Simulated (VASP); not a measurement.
# Cr (P6_3/mmc) in VASP: a series of runs, part 2 of 2

VASP 6.6.1. The steps go on from the part before.

## (4) Single point, PBEsol, collinear spin, ferromagnetic start

Contents of INCAR:

```
SYSTEM = Cr
ADDGRID = .FALSE.
ALGO = Normal
EDIFF = 1E-6
ENCUT = 400
GGA = PS
ISIF = 2
ISMEAR = 1
ISPIN = 2
LASPH = .TRUE.
LCHARG = .FALSE.
LMAXMIX = 4
LORBIT = 11
LREAL = .FALSE.
LWAVE = .FALSE.
MAGMOM = 3 3
NELM = 100
PREC = Accurate
SIGMA = 0.2
```

Contents of KPOINTS:

```
k-points
0
G
  17 17 9
  0 0 0
```

Contents of POSCAR:

```
Cr
1.0
    2.7140000000      0.0000000000      0.0000000000
   -1.3570000000      2.3503929459      0.0000000000
    0.0000000000      0.0000000000      4.4100000000
Cr
2
Direct
    0.6666666667      0.3333333333      0.7500000000
    0.3333333333      0.6666666667      0.2500000000
```

Started as:

```console
$ cat potpaw_PBE.64/Cr_pv/POTCAR > POTCAR
$ mpirun -np 1 vasp_std > vasp.out
```

Hardware: 1 thread of Intel Xeon Platinum 8488C (Sapphire Rapids), shared host.

The run converged, but some of its settings lie outside the range that counts as converged, so its numbers aren't taken as properties of the crystal.

What came out:

```
Free energy                                           : -18.8987 eV
Pressure                                              : -33.1 GPa
Band gap on the k mesh                                : none (metal or under the smearing width)
Net moment                                            : 1.81 μB per cell
Site moments                                          : Cr +0.84 μB
Valence electrons inside the program's atomic spheres : Cr 10.71
```

Caveat: the pressure on the cell as given is tens of GPa; the PAW data sets were made with another functional, which shifts forces and pressure a little.

## (5) Single point, PBEsol, collinear spin, ferromagnetic start

Edit INCAR of step 4 so:

```diff
@@ -18,2 +18,2 @@
 PREC = Accurate
-SIGMA = 0.2
+SIGMA = 0.05
```

KPOINTS is that of step 4.

POSCAR is that of step 4.

Potentials or basis: VASP PAW PBE potentials, release 64 (Cr_pv).

Started as:

```console
$ cat potpaw_PBE.64/Cr_pv/POTCAR > POTCAR
$ mpirun -np 1 vasp_std > vasp.out
```

OUTCAR:

```text
SYSTEM = Cr
   EDIFF = 1E-6
   ENCUT = 400
   GGA = PS
   ISIF = 2
   ISMEAR = 1
   ISPIN = 2
   LASPH = .TRUE.
   LORBIT = 11
   LREAL = .FALSE.
   NELM = 100
   PREC = Accurate

 Found    165 irreducible k-points:

 Following reciprocal coordinates:
            Coordinates               Weight
  0.000000  0.000000  0.000000      1.000000
  0.058824  0.000000  0.000000      6.000000
  0.117647  0.000000  0.000000      6.000000
  0.176471  0.000000  0.000000      6.000000
  0.235294  0.000000  0.000000      6.000000
  0.294118 -0.000000  0.000000      6.000000
   k-points           NKPTS =    165   k-points in BZ     NKDIM =    165   number of bands    NBANDS=     19
   number of dos      NEDOS =    301   number of ions     NIONS =      2
   total plane-waves  NPLWV =   9720
   dimension x,y,z NGX =    18 NGY =   18 NGZ =   30
   dimension x,y,z NGXF=    36 NGYF=   36 NGZF=   60
   ions per type =               2
   NGX,Y,Z   is equivalent  to a cutoff of  11.03, 11.03, 11.31 a.u.
   NGXF,Y,Z  is equivalent  to a cutoff of  22.05, 22.05, 22.62 a.u.
 SYSTEM =  Cr
   PREC   = accura    normal or accurate (medium, high low for compatibility)
   ISTART =      0    job   : 0-new  1-cont  2-samecut
   ICHARG =      2    charge: 1-file 2-atom 10-const
[... 205 lines left out ...]
      3     -33.9680      1.00000
      4     -33.8997      1.00000
      5     -33.8997      1.00000
      6     -33.8992      1.00000
[... 109 lines left out ...]
      6     -33.9392      1.00000
[... 11 lines left out ...]
     18      14.7217      0.00000
     19      16.0183      0.00000

 [... further k-points ...]
[... 5 lines left out ...]
  --------------------------------------------------------------------------------------
  -------------------------------------------------------------------------------------
  Total       -6.0691439     -6.0691439     -5.3085336      0.0000000      0.0000000      0.0000000
  in kB     -345.6599874   -345.6599874   -302.3404451      0.0000000      0.0000000      0.0000000
  external PRESSURE =    -331.2201399 kB  Pullay stress =       0.0000000 kB

 VOLUME and BASIS-vectors are now :
 -----------------------------------------------------------------------------
  energy-cutoff  :      400.00
  volume of cell :       28.13
      direct lattice vectors                 reciprocal lattice vectors
     2.714000000  0.000000000  0.000000000     0.368459838  0.212730387  0.000000000
    -1.357000000  2.350392946  0.000000000     0.000000000  0.425460773  0.000000000
     0.000000000  0.000000000  4.410000000     0.000000000  0.000000000  0.226757370

 POSITION                                       TOTAL-FORCE (eV/Angst)
 -----------------------------------------------------------------------------------
      1.35700      0.78346      3.30750        -0.000000      0.000000      0.000000
     -0.00000      1.56693      1.10250         0.000000     -0.000000      0.000000
 -----------------------------------------------------------------------------------
    total drift:                               -0.000000      0.000000     -0.000000

  FREE ENERGIE OF THE ION-ELECTRON SYSTEM (eV)
  ---------------------------------------------------
  free  energy   TOTEN  =       -18.8990339712 eV

  energy  without entropy=      -18.8986261461  energy(sigma->0) =      -18.89889803

 total charge

# of ion       s       p       d       tot
------------------------------------------
    1        0.376   6.282   4.055  10.712
    2        0.376   6.282   4.055  10.712
--------------------------------------------------
tot          0.751  12.564   8.109  21.425

 magnetization (x)

# of ion       s       p       d       tot
------------------------------------------
    1        0.001   0.024   0.814   0.839
    2        0.001   0.024   0.814   0.839
--------------------------------------------------
tot          0.002   0.048   1.628   1.677
```

These settings aren't checked as converged: the numbers below hold their error.

Results:

- Free energy: -18.8990 eV
- Pressure: -33.1 GPa
- Band gap on the k mesh: none (metal or under the smearing width)
- Net moment: 1.81 μB per cell
- Site moments: Cr +0.84 μB
- Valence electrons inside the program's atomic spheres: Cr 10.71

Caveat: the pressure on the cell as given is tens of GPa; the PAW data sets were made with another functional, which shifts forces and pressure a little.
